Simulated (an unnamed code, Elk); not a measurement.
# LaTe: Kohn–Sham core eigenvalues

```
La Te
1.0
     0.00000    3.21100    3.21100
     3.21100    0.00000    3.21100
     3.21100    3.21100    0.00000
La Te
1 1
Direct
  0.00000 0.00000 0.00000
  0.50000 0.50000 0.50000
```

Atom numbers follow the list: La1, Te2.

The cell is COD entry 1537884, as deposited and not checked against the literature; nothing was relaxed.

Theory: DFT, PBE, all-electron APW+lo, Dirac cores, scalar-relativistic bands in Elk 11.2.3 with local patches.

The runs use a Γ-centred 8×8×8 k mesh, Fermi–Dirac smearing of 0.0816 eV, R·Kmax = 8 on the mean sphere radius, lmax = 10, no spin polarisation; local orbitals for empty d or f shells were added to the species files; the unnamed code's LAPW agrees with Elk's plain run of this crystal in finding no gap (where the two part, Elk's levels and gaps are left out).

Levels are Kohn–Sham eigenvalues in eV below the Fermi level. Cores are solved by the Dirac equation on point nuclei, without Breit or QED terms; the bands are scalar-relativistic. These are initial-state values: measured binding energies are usually larger (except deep s levels of the heaviest atoms), while splittings and shifts carry over better.

La1 (sphere radius 2.80 bohr, 54.58 e inside): 1s 38714.1, 2s 6155.3, 2p1/2 5804.5, 2p3/2 5391.3, 3s 1311.66, 3p1/2 1163.82, 3p3/2 1083.29, 3d3/2 824.49, 3d5/2 807.26, 4s 260.01, 4p1/2 205.63, 4p3/2 188.52, 4d3/2 99.43, 4d5/2 96.46
Te2 (sphere radius 2.60 bohr, 50.12 e inside): 1s 31602.8, 2s 4841.2, 2p1/2 4535.4, 2p3/2 4260.9, 3s 960.03, 3p1/2 834.34, 3p3/2 783.18, 3d3/2 561.57, 3d5/2 550.88, 4s 159.99, 4p1/2 116.81, 4p3/2 107.10

What are the spin–orbit splittings of the core shells of Te2?

2p 274.5 eV, 3p 51.2 eV, 3d 10.7 eV, 4p 9.7 eV.

Wall times with 2 atoms in the input: unnamed code, 23 s on one thread (processor not recorded). The unnamed code was a development build.
